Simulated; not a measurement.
A relaxation computed with an electronic-structure code, from input to last step.

```yaml
crystal:
  lattice:
    - [5.09812992, 0.0, 0.0]
    - [0.0, 10.09309041, 0.0]
    - [0.0, 0.0, 5.2714405]
  atoms:
    - { symbol: Zr, position: [0.75305001, 0.38445084, 0.96589942] }
    - { symbol: Zr, position: [0.24694999, 0.88445084, 0.53410058] }
    - { symbol: Zr, position: [0.74694999, 0.61554916, 0.46589942] }
    - { symbol: Zr, position: [0.25305001, 0.11554916, 0.03410058] }
    - { symbol: Zr, position: [0.24694999, 0.61554916, 0.03410058] }
    - { symbol: Zr, position: [0.75305001, 0.11554916, 0.46589942] }
    - { symbol: Zr, position: [0.25305001, 0.38445084, 0.53410058] }
    - { symbol: Zr, position: [0.74694999, 0.88445084, 0.96589942] }
    - { symbol: O, position: [0.62780946, 0.28992049, 0.62528853] }
    - { symbol: O, position: [0.37219054, 0.78992049, 0.87471147] }
    - { symbol: O, position: [0.87219054, 0.71007951, 0.12528853] }
    - { symbol: O, position: [0.12780946, 0.21007951, 0.37471147] }
    - { symbol: O, position: [0.37219054, 0.71007951, 0.37471147] }
    - { symbol: O, position: [0.62780946, 0.21007951, 0.12528853] }
    - { symbol: O, position: [0.12780946, 0.28992049, 0.87471147] }
    - { symbol: O, position: [0.87219054, 0.78992049, 0.62528853] }
    - { symbol: O, position: [0.99745835, 0.47759205, 0.26122845] }
    - { symbol: O, position: [0.00254165, 0.97759205, 0.23877155] }
    - { symbol: O, position: [0.50254165, 0.52240795, 0.76122845] }
    - { symbol: O, position: [0.49745835, 0.02240795, 0.73877155] }
    - { symbol: O, position: [0.00254165, 0.52240795, 0.73877155] }
    - { symbol: O, position: [0.99745835, 0.02240795, 0.76122845] }
    - { symbol: O, position: [0.49745835, 0.47759205, 0.23877155] }
    - { symbol: O, position: [0.50254165, 0.97759205, 0.26122845] }
basis:
  ecutwfc: 500
kpoints:
  mp_grid: { grid: [6, 4, 4] }
hamiltonian:
  xc: r2scan
scf:
  occupations: { method: gaussian, width: 0.02 }
output:
  forces: true
  stress: true
  eigenvalues: true
relax:
  adjacent_minimum: "off"
  f_tol: 0.005
  max_steps: 80
  cell: { stress_tol: 0.05 }
```

```bash
dft run input.yaml --threads 4 --pin off --max-ram 10240MiB --backend cpu --events-out ev --progress --plain --runs-dir out
```

Level of theory: DFT r2SCAN, scalar-relativistic, plane waves, PAW.

Of 5 frames 4 are shown, positions in Å and forces in eV/Å; the SCF threshold varies from step to step. Steps run on the plane waves of an earlier cell, with a Pulay correction in the pressure. The basis is chosen afresh for the last frame, the zero of the energies, and at times for earlier ones too; energy and pressure can step there, also at an unchanged geometry. Where two frames share a geometry here, they differ by under 2 meV/atom and 0.3 GPa.

```xyz
24
Lattice="5.0981 0.0000 0.0000 0.0000 10.0931 0.0000 0.0000 0.0000 5.2714" Properties=species:S:1:pos:R:3:forces:R:3 pbc="T T T" step=1 free_energy_over_end_meV_per_atom=0.02 pressure_GPa=-0.12
Zr    3.8391    3.8803    5.0917   -0.0093   -0.0040   -0.0056
Zr    1.2590    8.9268    2.8155    0.0093   -0.0040    0.0056
Zr    3.8080    6.2128    2.4560    0.0093    0.0040   -0.0056
Zr    1.2901    1.1662    0.1798   -0.0093    0.0040    0.0056
Zr    1.2590    6.2128    0.1798    0.0093    0.0040    0.0056
Zr    3.8391    1.1662    2.4560   -0.0093    0.0040   -0.0056
Zr    1.2901    3.8803    2.8155   -0.0093   -0.0040    0.0056
Zr    3.8080    8.9268    5.0917    0.0093   -0.0040   -0.0056
O     3.2007    2.9262    3.2962    0.0104   -0.0230    0.0065
O     1.8975    7.9727    4.6110   -0.0104   -0.0230   -0.0065
O     4.4465    7.1669    0.6605   -0.0104    0.0230    0.0065
O     0.6516    2.1204    1.9753    0.0104    0.0230   -0.0065
O     1.8975    7.1669    1.9753   -0.0104    0.0230   -0.0065
O     3.2007    2.1204    0.6605    0.0104    0.0230    0.0065
O     0.6516    2.9262    4.6110    0.0104   -0.0230   -0.0065
O     4.4465    7.9727    3.2962   -0.0104   -0.0230    0.0065
O     5.0852    4.8204    1.3771    0.0096    0.0123    0.0040
O     0.0130    9.8669    1.2587   -0.0096    0.0123   -0.0040
O     2.5620    5.2727    4.0128   -0.0096   -0.0123    0.0040
O     2.5361    0.2262    3.8944    0.0096   -0.0123   -0.0040
O     0.0130    5.2727    3.8944   -0.0096   -0.0123   -0.0040
O     5.0852    0.2262    4.0128    0.0096   -0.0123    0.0040
O     2.5361    4.8204    1.2587    0.0096    0.0123   -0.0040
O     2.5620    9.8669    1.3771   -0.0096    0.0123    0.0040
24
Lattice="5.0978 0.0000 0.0000 0.0000 10.0941 0.0000 0.0000 0.0000 5.2694" Properties=species:S:1:pos:R:3:forces:R:3 pbc="T T T" step=2 free_energy_over_end_meV_per_atom=0.00 pressure_GPa=0.02
Zr    3.8393    3.8807    5.0900   -0.0077   -0.0097   -0.0068
Zr    1.2585    8.9278    2.8142    0.0077   -0.0097    0.0068
Zr    3.8074    6.2134    2.4552    0.0077    0.0097   -0.0068
Zr    1.2904    1.1663    0.1795   -0.0077    0.0097    0.0068
Zr    1.2585    6.2134    0.1795    0.0077    0.0097    0.0068
Zr    3.8393    1.1663    2.4552   -0.0077    0.0097   -0.0068
Zr    1.2904    3.8807    2.8142   -0.0077   -0.0097    0.0068
Zr    3.8074    8.9278    5.0900    0.0077   -0.0097   -0.0068
O     3.2000    2.9241    3.2968    0.0041   -0.0025    0.0028
O     1.8977    7.9712    4.6074   -0.0041   -0.0025   -0.0028
O     4.4466    7.1700    0.6621   -0.0041    0.0025    0.0028
O     0.6511    2.1230    1.9727    0.0041    0.0025   -0.0028
O     1.8977    7.1700    1.9727   -0.0041    0.0025   -0.0028
O     3.2000    2.1230    0.6621    0.0041    0.0025    0.0028
O     0.6511    2.9241    4.6074    0.0041   -0.0025   -0.0028
O     4.4466    7.9712    3.2968   -0.0041   -0.0025    0.0028
O     5.0856    4.8222    1.3768    0.0048    0.0072   -0.0060
O     0.0122    9.8693    1.2579   -0.0048    0.0072    0.0060
O     2.5611    5.2719    4.0115   -0.0048   -0.0072   -0.0060
O     2.5367    0.2249    3.8926    0.0048   -0.0072    0.0060
O     0.0122    5.2719    3.8926   -0.0048   -0.0072    0.0060
O     5.0856    0.2249    4.0115    0.0048   -0.0072   -0.0060
O     2.5367    4.8222    1.2579    0.0048    0.0072    0.0060
O     2.5611    9.8693    1.3768   -0.0048    0.0072   -0.0060
24
Lattice="5.0994 0.0000 0.0000 0.0000 10.0916 0.0000 0.0000 0.0000 5.2699" Properties=species:S:1:pos:R:3:forces:R:3 pbc="T T T" step=3 free_energy_over_end_meV_per_atom=0.00 pressure_GPa=0.03
Zr    3.8398    3.8795    5.0904   -0.0023    0.0028   -0.0055
Zr    1.2596    8.9253    2.8144    0.0023    0.0028    0.0055
Zr    3.8093    6.2121    2.4554    0.0023   -0.0028   -0.0055
Zr    1.2901    1.1663    0.1795   -0.0023   -0.0028    0.0055
Zr    1.2596    6.2121    0.1795    0.0023   -0.0028    0.0055
Zr    3.8398    1.1663    2.4554   -0.0023   -0.0028   -0.0055
Zr    1.2901    3.8795    2.8144   -0.0023    0.0028    0.0055
Zr    3.8093    8.9253    5.0904    0.0023    0.0028   -0.0055
O     3.2001    2.9226    3.2981    0.0020   -0.0007   -0.0001
O     1.8993    7.9683    4.6067   -0.0020   -0.0007    0.0001
O     4.4490    7.1690    0.6631   -0.0020    0.0007   -0.0001
O     0.6504    2.1232    1.9718    0.0020    0.0007    0.0001
O     1.8993    7.1690    1.9718   -0.0020    0.0007    0.0001
O     3.2001    2.1232    0.6631    0.0020    0.0007   -0.0001
O     0.6504    2.9226    4.6067    0.0020   -0.0007    0.0001
O     4.4490    7.9683    3.2981   -0.0020   -0.0007   -0.0001
O     5.0879    4.8218    1.3763    0.0025   -0.0006    0.0035
O     0.0115    9.8676    1.2586   -0.0025   -0.0006   -0.0035
O     2.5612    5.2698    4.0112   -0.0025    0.0006    0.0035
O     2.5382    0.2240    3.8935    0.0025    0.0006   -0.0035
O     0.0115    5.2698    3.8935   -0.0025    0.0006   -0.0035
O     5.0879    0.2240    4.0112    0.0025    0.0006    0.0035
O     2.5382    4.8218    1.2586    0.0025   -0.0006   -0.0035
O     2.5612    9.8676    1.3763   -0.0025   -0.0006    0.0035
24
Lattice="5.0993 0.0000 0.0000 0.0000 10.0926 0.0000 0.0000 0.0000 5.2702" Properties=species:S:1:pos:R:3:forces:R:3 pbc="T T T" step=5 free_energy_over_end_meV_per_atom=0.00 pressure_GPa=-0.01
Zr    3.8397    3.8800    5.0904   -0.0015    0.0012   -0.0027
Zr    1.2595    8.9263    2.8149    0.0015    0.0012    0.0027
Zr    3.8092    6.2126    2.4553    0.0015   -0.0012   -0.0027
Zr    1.2901    1.1663    0.1798   -0.0015   -0.0012    0.0027
Zr    1.2595    6.2126    0.1798    0.0015   -0.0012    0.0027
Zr    3.8397    1.1663    2.4553   -0.0015   -0.0012   -0.0027
Zr    1.2901    3.8800    2.8149   -0.0015    0.0012    0.0027
Zr    3.8092    8.9263    5.0904    0.0015    0.0012   -0.0027
O     3.2003    2.9227    3.2981    0.0009    0.0022    0.0014
O     1.8990    7.9690    4.6072   -0.0009    0.0022   -0.0014
O     4.4487    7.1699    0.6630   -0.0009   -0.0022    0.0014
O     0.6506    2.1236    1.9721    0.0009   -0.0022   -0.0014
O     1.8990    7.1699    1.9721   -0.0009   -0.0022   -0.0014
O     3.2003    2.1236    0.6630    0.0009   -0.0022    0.0014
O     0.6506    2.9227    4.6072    0.0009    0.0022   -0.0014
O     4.4487    7.9690    3.2981   -0.0009    0.0022    0.0014
O     5.0880    4.8222    1.3765    0.0013    0.0008    0.0011
O     0.0113    9.8685    1.2586   -0.0013    0.0008   -0.0011
O     2.5610    5.2703    4.0116   -0.0013   -0.0008    0.0011
O     2.5383    0.2241    3.8937    0.0013   -0.0008   -0.0011
O     0.0113    5.2703    3.8937   -0.0013   -0.0008   -0.0011
O     5.0880    0.2241    4.0116    0.0013   -0.0008    0.0011
O     2.5383    4.8222    1.2586    0.0013    0.0008   -0.0011
O     2.5610    9.8685    1.3765   -0.0013    0.0008    0.0011
```

Time: 2.2 min on 4 threads of Intel(R) Xeon(R) 6975P-C (Granite Rapids), with other jobs on the host, peak memory 2.3 GiB.